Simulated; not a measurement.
Na₂AlSi₃HO₉: do the settings matter for the field gradients?

Cell: an entry of the Crystallography Open Database (COD).

```cif
data_Na2AlSi3HO9
_symmetry_space_group_name_H-M 'P-1'
_symmetry_Int_Tables_number 2
_cell_length_a 7.1814
_cell_length_b 7.2474
_cell_length_c 8.6432
_cell_angle_alpha 80.229
_cell_angle_beta 79.230
_cell_angle_gamma 64.328
loop_
_atom_site_label
_atom_site_type_symbol
_atom_site_symmetry_multiplicity
_atom_site_Wyckoff_symbol
_atom_site_fract_x
_atom_site_fract_y
_atom_site_fract_z
Na1 Na 2 i 0.3865 0.7836 0.9445
Na3 Na 2 i 0.2388 0.5842 0.5567
Al Al 2 i 0.0510 0.1939 0.1453
Si7 Si 2 i 0.1947 0.0580 0.6365
Si9 Si 2 i 0.4184 0.9042 0.3068
Si11 Si 2 i 0.1102 0.5978 0.1884
H H 2 i 0.4147 0.5673 0.2535
O15 O 2 i 0.1355 0.8669 0.7154
O17 O 2 i 0.4738 0.6674 0.3494
O19 O 2 i 0.9944 0.2799 0.6518
O21 O 2 i 0.3000 0.0019 0.1481
O23 O 2 i 0.0212 0.4224 0.2046
O25 O 2 i 0.3740 0.0454 0.7297
O27 O 2 i 0.0431 0.7630 0.0353
O29 O 2 i 0.3594 0.5014 0.1804
O31 O 2 i 0.2676 0.0453 0.4485
```

One atom of each set is listed.

Reference run. The numbers come from a DFT calculation (PBE, plane waves and PAW, scalar-relativistic, 420 eV cutoff, Γ-centred 3×3×3 k-points, Fermi–Dirac smearing 0.02 eV).

Task: The input is changed as follows: `scf.occupations.width`: 0.02 → 0.025. What happens to V_zz (10²¹ V/m²) and η?

Result: 

```json
{"site": "Na1", "V_zz reference": "-1.05", "η reference": "0.91", "V_zz changed": "-1.05", "η changed": "0.91"}
{"site": "Na3", "V_zz reference": "1.22", "η reference": "0.46", "V_zz changed": "1.22", "η changed": "0.46"}
{"site": "Al", "V_zz reference": "1.37", "η reference": "0.96", "V_zz changed": "1.37", "η changed": "0.96"}
{"site": "Si7", "V_zz reference": "-0.83", "η reference": "0.25", "V_zz changed": "-0.83", "η changed": "0.25"}
{"site": "Si9", "V_zz reference": "-3.54", "η reference": "0.51", "V_zz changed": "-3.54", "η changed": "0.51"}
{"site": "Si11", "V_zz reference": "2.06", "η reference": "0.44", "V_zz changed": "2.06", "η changed": "0.44"}
{"site": "H", "V_zz reference": "1.30", "η reference": "0.10", "V_zz changed": "1.30", "η changed": "0.10"}
{"site": "O15", "V_zz reference": "6.66", "η reference": "0.30", "V_zz changed": "6.66", "η changed": "0.30"}
{"site": "O17", "V_zz reference": "4.81", "η reference": "0.46", "V_zz changed": "4.81", "η changed": "0.46"}
{"site": "O23", "V_zz reference": "6.74", "η reference": "0.40", "V_zz changed": "6.74", "η changed": "0.40"}
{"site": "O29", "V_zz reference": "7.75", "η reference": "0.75", "V_zz changed": "7.75", "η changed": "0.75"}
{"site": "O31", "V_zz reference": "8.92", "η reference": "0.16", "V_zz changed": "8.92", "η changed": "0.16"}
```

All printed values agree. The table leaves out 4 of the 16 sites, with |V_zz| up to 7.96; their tensors move by 0.01 at most along any direction. The gap of 4.9 eV is far wider than the smearing, so the levels stay full or empty whatever the smearing's form; with a small gap this would fail. SCF iterations: 8 and 8.

On the reference run: At this cell the principal stresses reach 7 GPa in size with PBE, which can matter for small gradients. The largest force is 1.8 eV/Å, so the atoms aren't at the calculated equilibrium and relaxing them would move these values.

Of two timed runs behind this (inputs of 32 atoms), the shorter needed 80 s of wall time and the longer 87 s, on one thread of Arm Neoverse V1. Launch command: `dft run input.yaml --threads 1 --pin off --max-ram 3072MiB --backend cpu --events-out ev --progress --plain --runs-dir out`. The hosts were shared, and the program was a development build.
